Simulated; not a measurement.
## VIr under pressure: fit and missing row

VIr, P4/mmm, a = 2.720 Å, c = 3.634 Å. The structure is a COD entry; whether it is the stable form wasn't checked. The program: PBEsol, PAW, 420 eV, Γ-centred 16×16×12 mesh on 2 atoms, Gaussian smearing 0.10 eV; no spin polarisation. Cell and atoms are relaxed at each pressure, and no other structure is tried, so the rows at high pressure may lie past a change of phase.

```
V (Å³/atom) P (GPa)
          ?    40.00
     12.683    20.00
     13.035    10.00
     13.233     4.96
     13.360     1.93
     13.445     0.00
     13.536    -2.00
```

Take V0 = 13.445 Å³/atom, fit the third-order Birch–Murnaghan form to the other rows, and predict the missing volume.

With the Eulerian strain f = ½[(V0/V)^(2/3) − 1] and y = P/[3f(1 + 2f)^(5/2)], the form is the line y = B0 + 1.5 B0 (B0′ − 4) f. Rows (f, y): 0.01983, 305.0; 0.01043, 303.5; 0.00533, 302.1; 0.00212, 300.3; -0.00224, 301.0. Means f = 0.007094, y = 302.38; Σ(Δf)² = 0.0002883, ΣΔfΔy = 0.06083; the slope is their ratio. y = 300.9 + 211.0 f GPa, so B0 = 300.9 GPa and B0′ = 4 + 2 × (211.0)/(3 × 300.9) = 4.47. P = 40.00 GPa is met at f = 0.03627 (y = 308.55), so V = V0 (1 + 2f)^(−3/2) = 12.104 Å³/atom. The run gave 12.104 Å³/atom, the same to the digits shown. The form still works here, 91 % of the fitted range beyond its end.

Spin–orbit coupling is left out, which can shift energies with elements as heavy as these.

Time and hardware: 7 of the runs behind this (inputs of 2 atoms) needed 50 to 84 s of wall time each (median 68 s), on one thread (processor not recorded). Of these: PBEsol cell relaxation, 81 s. Launch command: `dft run input.yaml --threads 1 --pin off --max-ram 1331MiB --backend cpu --events-out ev --progress --plain --runs-dir out`. The program was a development build.
